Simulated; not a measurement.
## SiO2: relaxation of cell and atoms with PBE

SiO2:

```
CELL_PARAMETERS angstrom
5.06052 0.00000 0.00000
-2.53026 4.38254 0.00000
0.00000 0.00000 5.54135
ATOMIC_POSITIONS crystal
Si 0.50000 0.00000 0.00000
Si 0.50000 0.50000 0.66667
Si 0.00000 0.50000 0.33333
O 0.20861 0.79139 0.16667
O 0.20861 0.41721 0.50000
O 0.41721 0.20861 0.83333
O 0.79139 0.20861 0.16667
O 0.79139 0.58279 0.50000
O 0.58279 0.79139 0.83333
```

The cell comes from a database or a generator and needn't be the stable form of this composition.

```
Program             : unnamed code
Task                : relaxation of cell and atoms
Functional          : PBE
Potentials or basis : all-electron LAPW, scalar-relativistic
Basis error allowed : 0.002 eV/atom
k mesh              : 5 × 5 × 4
Occupations         : fermi-dirac, width 0.05 eV
Spin                : no spin polarisation
```

- Relaxed volume: 14.01 Å³/atom
- Relaxed cell: a = 5.106 Å, b = 5.106 Å, c = 5.584 Å, α = 90.00°, β = 90.00°, γ = 120.00°
- Space group after relaxing (to 0.05 Å): P6_422 (No. 181)
- Energy gained by relaxing: 5.8 meV/atom
- Ionic steps: 5
- Pressure after relaxing: 0.0 GPa
- Band gap on the k mesh: 5.56 eV

Step by step:
| step | energy change (eV) | largest force (eV/Å) | volume (Å³) |
| --- | --- | --- | --- |
| 1 | 0.0000 | 0.2496 | 122.90 |
| 2 | -0.0364 | 0.1534 | 124.45 |
| 3 | -0.0514 | 0.0434 | 126.18 |
| 4 | -0.0520 | 0.0001 | 126.06 |
| 5 | -0.0520 | 0.0003 | 126.06 |

Final structure:
```
Si O
1.0
     5.10564    0.00000    0.00000
    -2.55282    4.42162    0.00000
     0.00000    0.00000    5.58406
Si O
3 6
Direct
  0.50000 0.00000 0.00000
  0.50000 0.50000 0.66667
  0.00000 0.50000 0.33333
  0.20799 0.79201 0.16667
  0.20799 0.41599 0.50000
  0.41599 0.20799 0.83333
  0.79201 0.20799 0.16667
  0.79201 0.58401 0.50000
  0.58401 0.79201 0.83333
```

Wall time 97 s on 8 threads of Intel(R) Xeon(R) Processor @ 2.50GHz (Skylake/Cascade Lake), with other jobs on the host, peak memory 1.2 GiB.

Caveat: the k mesh is thin for a metal, which can move the energy by tens of meV per atom; an odd mesh through Γ misses points on the zone boundary, where band edges often lie.
